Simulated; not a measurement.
# Fe: the change of pressure with volume scale

Periodic Kohn-Sham DFT of a crystal at fixed atoms, scaled to volume_scale times the given cell; pressure positive in compression, energy less spherical unpolarised free atoms, largest_vzz the field gradient of largest size among the nuclei. The results are calculated, by an electronic-structure code.

The cell before it is scaled or strained (space group Fmmm, No. 69):
```
CELL_PARAMETERS angstrom
0.00000 1.94170 1.96510
1.49840 0.00000 1.96510
1.49840 1.94170 0.00000
ATOMIC_POSITIONS crystal
Fe 0.00000 0.00000 0.00000
```

Settings of every row: method all-electron PAW; functional PBE; relativity scalar; k mesh 16x16x16; filling fermi-dirac; smearing width 0.05 eV; nucleus gaussian.

Atom:
```csv
element,start moment (bohr magneton)
Fe,3
```

Limits: no gap: field gradients move with the k mesh; the cell comes from a prototype or a list of computed structures and needn't be the stable phase; with one magnetic atom in the cell only parallel moments are possible.

```csv
row,volume scale,V (Å³/atom),pressure (GPa),cell moment (bohr magneton),largest V_zz (1e21 V/m^2)
1,0.94,10.749,12.228,2.063,1.071
2,0.9405,10.754,12.102,2.064,1.069
3,0.96,10.977,7.479,2.111,0.977
4,0.98,11.206,3.242,2.157,0.855
5,0.99,11.32,1.265,2.177,0.794
6,1,11.435,-0.617,2.196,0.74
7,1.01,11.549,-2.385,2.215,0.697
8,1.02,11.663,?,?,?
9,1.04,11.892,-6.973,2.276,0.602
10,1.06,12.121,-9.465,2.321,0.529
```

Question: what pressure should row 8 give?

Worked fit of pressure. Take u = (V_r/V)^(2/3) − 1 with V_r = 11.32 Å³ an atom, which is twice the finite (Eulerian) strain; such expansions in the strain, on which the Birch-Murnaghan equation of state is built, carry the rest volume and the bulk modulus. The shown rows have u = 0.03511, 0.03479, 0.02072, 0.00677, 0, -0.00672, -0.01326, -0.03233, -0.04456. Least squares give pressure = 1.2525 + 285.356 × u + 869.45 × u² − 3000 × u³ GPa; a parabola predicts inner rows, each left out in turn, worse (root mean square 0.051 against 0.028 GPa). The rows lie off it by 0.015, -0.004, -0.033, 0.019, 0.012, 0.008, -0.014, -0.010, 0.006 (root mean square 0.016 GPa). The pressure vanishes at u = -0.0045, or V = 11.4 Å³ an atom, and there the bulk modulus at fixed shape and fractions is B = −V dP/dV = (2/3)(1 + u) dP/du = 184 GPa. Letting shape and atoms relax would as a rule lower it, by much in layered, chain or molecular crystals. The withheld row has u = -0.0197, so the fit gives 1.2525 + 285.356 × (-0.0197) + 869.45 × (-0.0197)² − 3000 × (-0.0197)³ = -4.009 GPa.

The calculation gave -4.03 GPa. The fit lies 0.021 GPa (0.097 % of the column's range) above it; its largest miss of a shown row is 0.033 GPa.

The other values of row 8: cell moment 2.234 bohr magneton; largest V_zz 0.662 1e21 V/m^2.

Timing: 10 timed runs behind this took 79 to 89 s of wall time each (median 81 s), on one thread of Arm Neoverse V1. Launch command: `dft run input.yaml --threads 1 --pin off --max-ram 3072MiB --backend cpu --events-out ev --progress --plain --runs-dir out`. The hosts were shared, so the times are rough. The program was a development build.
